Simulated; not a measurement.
# Ti2AlC: properties at the relaxed cell

One table from this session's results is given with a row withheld; the runs are named, their logs left out.

Computed with an electronic-structure code (DFT PBE, scalar-relativistic, plane waves, PAW, unless a step's input says otherwise).

1 further run of the same task is left out (set aside as unsound or not needed).

### The starting structure

The structure is hexagonal, space group P6_3/mmc (No. 194). Conventional cell: a = 3.066 Å, b = 3.066 Å, c = 13.740 Å, α = 90.00°, β = 90.00°, γ = 120.00°. Around Ti (site symmetry 3m) lie 3 C at 2.11 Å. Al (site symmetry -6m2) has 6 Ti at 2.89 Å and 6 Al at 3.07 Å as nearest neighbours. C (site symmetry -3m) is surrounded by 6 Ti at 2.11 Å.

Coordinates:

```cif
data_structure
_symmetry_space_group_name_H-M 'P6_3/mmc'
_symmetry_Int_Tables_number 194
_cell_length_a 3.0661
_cell_length_b 3.0661
_cell_length_c 13.7396
_cell_angle_alpha 90.000
_cell_angle_beta 90.000
_cell_angle_gamma 120.000
_cell_volume 111.86
loop_
_atom_site_label
_atom_site_type_symbol
_atom_site_symmetry_multiplicity
_atom_site_Wyckoff_symbol
_atom_site_fract_x
_atom_site_fract_y
_atom_site_fract_z
_atom_site_occupancy
Ti1 Ti 4 f 0.33333 0.66667 0.08334 1
Al1 Al 2 d 0.33333 0.66667 0.75000 1
C1 C 2 a 0.00000 0.00000 0.00000 1
```

It goes back to an entry of the Materials Project, which need not be the stable form.

It is the result of an earlier relaxation at this level (volume 13.98 Å³/atom; gap on the mesh: none (metal)).

The first run:

The input, input.yaml:

```yaml
crystal:
  lattice:
    - [3.0351093915, 0.0, 0.0]
    - [-1.5175546957, 2.6284818364, 0.0]
    - [0.0, 0.0, 13.6007973194]
  atoms:
    - { symbol: Ti, position: [0.3333333333, 0.6666666667, 0.0833421479] }
    - { symbol: Ti, position: [0.6666666667, 0.3333333333, 0.5833421479] }
    - { symbol: Ti, position: [0.6666666667, 0.3333333333, 0.9166578521] }
    - { symbol: Ti, position: [0.3333333333, 0.6666666667, 0.4166578521] }
    - { symbol: Al, position: [0.3333333333, 0.6666666667, 0.75] }
    - { symbol: Al, position: [0.6666666667, 0.3333333333, 0.25] }
    - { symbol: C, position: [0.0, 0.0, 0.0] }
    - { symbol: C, position: [0.0, 0.0, 0.5] }
basis:
  ecutwfc: 420
kpoints:
  mp_grid: { grid: [15, 15, 4] }
hamiltonian:
  xc: pbe
scf:
  occupations: { method: gaussian, width: 0.1 }
output:
  forces: true
  stress: true
  eigenvalues: true
relax:
  adjacent_minimum: "off"
  f_tol: 0.01
  max_steps: 30
  cell: { stress_tol: 0.1, fix: [volume] }
```

Launch:

```sh
$ dft run input.yaml --threads 2 --pin off --max-ram 5120MiB --backend cpu --events-out ev --progress --plain --runs-dir out
```

Among the steps run: The cell scaled to 0.97 of its volume; Point at V/V0 = 1.03; Point at V/V0 = 0.94; The cell scaled to 1.06 of its volume; Volume × 0.91; Point at V/V0 = 1.10; The cell scaled to 0.88 of its volume.

One of the session's tables, all rows but one given; the rest of the session is left out.

It belongs to the step «Energy against volume». 

| volume (Å³/atom) | energy above the lowest point (meV/atom) | pressure (GPa) |
| --- | --- | --- |
| 12.305 | 108.0 | 22.99 |
| 12.724 | 57.4 | 15.84 |
| 13.143 | 24.1 | 9.71 |
| 13.563 | 5.7 | 4.48 |
| 13.982 | 0.0 | 0.02 |
| 14.402 | 5.1 | -3.78 |
| 14.821 | ? | ? |
| 15.381 | 50.2 | -10.54 |

Estimate the missing values for volume (Å³/atom) = 14.821.

Worked estimate for «energy above the lowest point (meV/atom)». A straight line through the neighbours (14.402, 5.1) and (15.381, 50.2) gives 5.1 + (50.2 − 5.1) × (14.821 − 14.402) / (15.381 − 14.402) = 24.4; a parabola fitted to 3 rows on both sides gives 18.7.

**Answer.** energy above the lowest point (meV/atom): 19.3; pressure (GPa): -7.01. In «energy above the lowest point (meV/atom)» the line misses by +5.1 and the parabola by -0.6.

Time and hardware: 7 of the runs behind this (PBE fixed-volume relaxation; inputs of 8 atoms) took 62 to 74 s of wall time each (median 70 s), on 2 threads of Intel Xeon Platinum 8259CL (Skylake/Cascade Lake). The hosts were shared with other jobs. The program was a development build.
